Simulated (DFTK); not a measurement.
Si:

```
Si
1.0
     0.00000    2.72185    2.72185
     2.72185    0.00000    2.72185
     2.72185    2.72185    0.00000
Si
2
Cartesian
  2.7219 2.7219 2.7219
  4.0828 4.0828 4.0828
```

Base run:

- Program: DFTK 0.8.2
- Functional: PBE
- Potentials or basis: dojo.nc.sr.pbe.v0_4_1.standard.upf (PBE)
- Cutoff: 653 eV
- k mesh: 8 × 8 × 8
- Occupations: fermi-dirac, width 0.05 eV
- Spin: no spin polarisation

Its results: band gap on the k mesh 0.62 eV, indirect (least direct gap 2.55 eV); pressure 1.3 GPa.

Task: The run is repeated on the same cell with these changes: functional from PBE to TASK; potentials or basis from dojo.nc.sr.pbe.v0_4_1.standard.upf (PBE) to cp2k.nc.sr.pbe.v0_1.semicore.gth (PBE, GTH); cutoff from 653 eV to 735 eV. What comes out?

Result: Band gap on the k mesh 0.98 eV, indirect (least direct gap 2.75 eV); pressure 1.5 GPa.

Caveats: GTH potentials come without recommended cutoffs, and this one wasn't checked for convergence (some runs); the potentials were made for another functional, which shifts forces and pressure (some runs).

Not every run made on this cell is shown here.

Wall-clock times with 2 atoms in the input: PBE single point, 42 s on one thread of Intel Xeon Platinum 8559C (Emerald Rapids); TASK band structure, 2.3 min on one thread of Intel Xeon Platinum 8488C (Sapphire Rapids). Launch command: `julia --threads=1 run.jl`. This isn't a like-for-like benchmark. The hosts were shared with other jobs, which can slow a run.
